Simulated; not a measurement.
What moves the field gradients of Ba3V2O8?

Cell of run 1: a structure deposited in the COD, atoms as given.

Space group R-3m:H (No. 166); a = 5.7624, c = 21.2874 Å, γ = 120.00°.

| site | Wyckoff | site symmetry | x | y | z |
| --- | --- | --- | --- | --- | --- |
| Ba1 | 3a | -3m | 0.0000 | 0.0000 | 0.0000 |
| Ba2 | 6c | 3m | 0.0000 | 0.0000 | 0.7947 |
| V | 6c | 3m | 0.0000 | 0.0000 | 0.5924 |
| O6 | 6c | 3m | 0.0000 | 0.0000 | 0.6722 |
| O8 | 18h | .m | 0.1610 | 0.3221 | 0.5655 |

One atom of each set is listed; the run and its k-mesh use a cell of 13 atoms with edges of 7.84, 7.84, 7.84 Å.

Relaxed positions (PBE, cell held):

Ba1 (0.0000, 0.0000, 0.0000)
Ba2 (0.0000, 0.0000, 0.7948)
V (0.0000, 0.0000, 0.5929)
O6 (0.0000, 0.0000, 0.6731)
O8 (0.1624, 0.3247, 0.5655)

All runs are DFT with the program (plane waves and PAW, scalar-relativistic unless spin–orbit coupling is named, Γ-centred meshes, Fermi–Dirac smearing where given) in this cell.

Run 1: PBE, atoms as given; 420 eV, 5×5×5 k-points, smearing 0.02 eV.
Run 2: PBE, atoms relaxed; 420 eV, 5×5×5 k-points, smearing 0.02 eV.
Run 3: r2SCAN, at the relaxed atoms; 500 eV, 5×5×5 k-points, smearing 0.02 eV.

| run | Ba1 V_zz (η) | Ba2 V_zz (η) | O8 V_zz (η) |
| --- | --- | --- | --- |
| 1 | -19.72 (0.00) | -9.87 (0.00) | -1.63 (0.01) |
| 2 | -20.5 (0.00) | -10.45 (0.00) | -1.73 (0.15) |
| 3 | ? | ? | ? |

V_zz in 10²¹ V/m²; 3 of the 5 sets of like atoms are followed.

(1) Estimate the row of run 3.

## Answers

(1) Ba1: -21.3 (0.00); Ba2: -10.74 (0.00); O8: -1.85 (0.37). It lies nearest to run 2, from whose tensors on these sites it differs by 0.80 at most (largest principal value of the difference, on Ba1). Taken one at a time, the positions of the atoms (as given or relaxed) move the tensors on these sites by up to 0.82 (largest principal value of the change, on Ba1), the functional (r2SCAN with its higher cutoff) by 0.80 (Ba1).

Without spin–orbit coupling (the program notes it for Ba) the gradients can shift by some per cent, and by up to a factor of two, as the program warns. In runs 1, 3 the atoms aren't at the calculated equilibrium (largest force 0.65, 0.40 eV/Å).

Timing: 3 timed runs behind this (inputs of 13 atoms) needed 16 to 57 s of wall time each, on one thread of Intel Xeon 6975P-C (Granite Rapids). Launch command: `dft run input.yaml --threads 1 --pin off --max-ram 2560MiB --backend cpu --events-out ev --progress --plain --runs-dir out`. The hosts were shared, so the times are rough. The program was a development build.
